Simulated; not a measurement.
## Epitaxial strain in Mg3Sb2: moduli and critical thickness

Computed with an electronic-structure code, DFT PBE, scalar-relativistic, plane waves, PAW. Settings: 420 eV cutoff, 12×12×6 k-mesh, Gaussian smearing of 0.01 eV, no spin polarisation.

The relaxed crystal:

```xyz
5
Lattice="4.5939 0.0000 0.0000 -2.2969 3.9784 0.0000 0.0000 0.0000 7.2743" Properties=species:S:1:pos:R:3 pbc="T T T"
Mg    0.0000    2.6523    4.5971
Mg    2.2969    1.3261    2.6772
Mg    0.0000    0.0000    0.0000
Sb    0.0000    2.6523    1.6413
Sb    2.2969    1.3261    5.6330
```

The a-b plane is strained alike in both directions, as on a substrate, while c and the atoms relax within the symmetry that the strain leaves. Stress is positive in compression; energies are free energies at the smearing used, per atom.

| strain (%) | c (Å) | σ in plane (GPa) | ΔE (meV/atom) |
| --- | --- | --- | --- |
| -6.0 | 7.5191 | 7.52 | 68.30 |
| -4.0 | 7.4343 | 4.65 | 29.10 |
| -2.0 | 7.3532 | 2.16 | 7.04 |
| +0.0 | 7.2743 | 0.03 | 0.00 |
| +2.0 | 7.1925 | -1.72 | 5.88 |
| +4.0 | 7.1018 | -3.15 | 22.34 |
| +6.0 | 7.0013 | -4.28 | 47.69 |

Problem. Get the biaxial modulus twice, from the stresses and from the energies of the innermost pair.

Solution. From stress: M = −Δσ/Δε = (2.16 − (-1.72)) / 0.040 = 97 GPa. Two in-plane directions each store σε/2, so the energy density is Mε²: M = (mean ΔE)/(V ε²) = 6.46 meV / (26.589 Å³ × 0.020²) × 0.16022 GPa Å³/meV = 97 GPa. The two agree.

Problem. How well does Mε², with M from the stresses, predict the outermost points?

Solution. 58.0 meV predicted against 68.3 computed at -6.0 %; 58.0 meV predicted against 47.7 computed at +6.0 %. Compression costs more than stretching, the usual sign of bonds that stiffen as they shorten.

Problem. How does c respond, and up to what thickness can a film with 1 % or 2 % misfit stay coherent on a thick substrate?

Solution. c answers with ε_c = −0.55 ε. In an isotropic solid that ratio is 2ν/(1 − ν), so ν = r/(2 + r) = 0.22. A film of thickness h stores Mε²h per area, 9.7 mJ/m² per nm at 1 %. The Matthews–Blakeslee balance for pure edge misfit dislocations, h = b/(8πf(1 + ν)) × (ln(h/b) + 1), with b taken as the in-plane vector a = 4.59 Å, solved by iteration, gives 5.1 nm at f = 1 % and 1.8 nm at 2 %. This is an isotropic estimate in which the moduli cancel; the real Burgers vector, glide system, anisotropy and slow kinetics can shift it by a factor of a few, mostly upward.

Run times: 11 of the runs behind this (inputs of 5 atoms) took 26 to 77 s of wall time each (median 60 s), on one thread of Arm Neoverse V1 or Intel Xeon Platinum 8488C (Sapphire Rapids). Among them: PBE single point, 29 s; PBE cell relaxation (6 runs), 60 to 77 s each. Launch command: `dft run input.yaml --threads 1 --pin off --max-ram 2560MiB --backend cpu --events-out ev --progress --plain --runs-dir out`. The times give a sense of scale, and aren't a controlled comparison. The hosts were shared, and the program was a development build.
